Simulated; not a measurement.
Wanted: the native input for a run.

```
Task                : phonons
Functional          : LDA
Potentials or basis : built-in PAW
Cutoff              : 420 eV (not typed: the program's choice for these potentials)
k mesh              : 7 × 7 × 7
Occupations         : fermi-dirac, width 0.05 eV
Spin                : no spin polarisation
```

BW:

```
CELL_PARAMETERS angstrom
1.58091 -4.24112 0.00000
1.58091 4.24112 0.00000
0.00000 0.00000 3.09513
ATOMIC_POSITIONS crystal
W 0.14461 0.85539 0.25000
W 0.85539 0.14461 0.75000
B 0.43898 0.56102 0.25000
B 0.56102 0.43898 0.75000
```

The cell comes from a database or a generator and needn't be the stable form of this composition.

The input as run:

input.yaml

```yaml
crystal:
  lattice:
    - [1.58090606, -4.24111568, 0.0]
    - [1.58090606, 4.24111568, 0.0]
    - [0.0, 0.0, 3.0951265]
  atoms:
    - { symbol: W, position: [0.14461477, 0.85538523, 0.25] }
    - { symbol: W, position: [0.85538523, 0.14461477, 0.75] }
    - { symbol: B, position: [0.43897816, 0.56102184, 0.25] }
    - { symbol: B, position: [0.56102184, 0.43897816, 0.75] }
hamiltonian:
  xc: lda
  pseudopotentials: { kind: paw }
kpoints:
  mp_grid: { grid: [7, 7, 7] }
scf:
  occupations: { method: fermi_dirac, width: 0.05 }
phonons:
  method: dfpt
```

Potentials or basis: built-in PAW.

Command:

```console
$ dft run input.yaml --threads 2 --pin off --max-ram 5632MiB --backend cpu --events-out ev --progress --plain --runs-dir out
```

It gave:

```yaml
Band_gap_on_the_k_mesh: none (metal or under the smearing width)
Highest_phonon_frequency_at_Γ: 648 cm⁻¹
```

Run time: 23 s on 2 threads of Arm Neoverse V1, with other jobs on the host, peak memory 0.49 GiB.
